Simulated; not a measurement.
## LiVO₂

The computed numbers are results of PBE+U (U_eff = 3.2 eV on V 3d), scalar-relativistic (collinear spin) in a plane-wave PAW code at 420 eV, 10×10×10 k-mesh, Gaussian smearing of 0.05 eV; PAW files: the program's generated set soft_2.

```
CELL_PARAMETERS angstrom
1.49005 0.86028 4.87967
-1.49005 0.86028 4.87967
0.00000 -1.72056 4.87967
ATOMIC_POSITIONS crystal
Li 0.00000 0.00000 0.00000
V 0.50000 0.50000 0.50000
O 0.24290 0.24290 0.24290
O 0.75710 0.75710 0.75710
```

The chain of runs began from a cell as deposited in COD, expanded in volume.

The geometry is fixed. Moments are started on V in several ways. q is the propagation vector of an order in a doubled cell, in units of this cell's reciprocal vectors; doubled cells take an equivalent mesh or are counted from a ferromagnetic run in the same cell, unless said otherwise. Energies count from the first row, the state in which the cell was relaxed.

The starts:
- ferromagnetic
- no spin polarisation
- antiparallel, q = (0, 0, 1/2)
- antiparallel, q = (0, 1/2, 1/2)
- antiparallel, q = (1/2, 1/2, 1/2)

(1) Which start ends lowest?

Answer:

(1) Lowest: antiparallel, q = (0, 1/2, 1/2).

```tsv
start	largest typed moment (μB)	ΔE (meV/atom)	gap on the mesh (eV)	P (GPa)	final spin moments (μB)
ferromagnetic	1.73*	0.0	1.93	0.0	V 1.57
no spin polarisation	0.00	410.3	metal	-8.7	none
antiparallel, q = (0, 0, 1/2)	2.00*	5.3	1.95	-0.4	V 1.54, -1.54
antiparallel, q = (0, 1/2, 1/2)	2.00*	-7.5	1.88	-0.6	V 1.53, -1.53
antiparallel, q = (1/2, 1/2, 1/2)	2.00*	-0.2	2.00	0.0	V 1.57, -1.57
```

A star marks runs that didn't start from the typed moments alone: they went on from the state of an earlier run.

The program warned that a state may lie lower still than the lowest row, perhaps of another order.

The atoms aren't at rest in: no spin polarisation (forces up to 0.25 eV/Å); antiparallel, q = (0, 0, 1/2) (forces up to 0.08 eV/Å); antiparallel, q = (0, 1/2, 1/2) (forces up to 0.24 eV/Å), so relaxing would lower these rows.

The cell was relaxed in the state of the first row, and its shape doesn't suit: antiparallel, q = (0, 1/2, 1/2) (uneven stress of 1.9 GPa).

The row without spin polarisation prices the pairing of the open shell's electrons, in one of several fillings that the shell can take under U, not a magnetic ordering energy.

Only orders that fit these small cells were tried, so the real crystal's order may be another.

With a Hubbard U or exact exchange the result depends on the state in which the open shell ends, and a lower one can't be excluded. Site moments are of spin, integrated over atomic spheres.

Timing: 7 of the runs behind this (inputs of 4 to 8 atoms) needed 2.2 to 96 s of wall time each (median 11 s), on 4 threads of Arm Neoverse V2. Among them: PBE+U single point (5 runs, 4 to 8 atoms), 2.2 to 12 s each; PBE+U fixed-volume relaxation (4 atoms), 13 s. Launch command: `dft run input.yaml --threads 4 --pin off --max-ram 7168MiB --backend cpu --events-out ev --progress --plain --runs-dir out`. Each time covers all that its run computed. The hosts were shared, so the times are rough. The program was a development build.
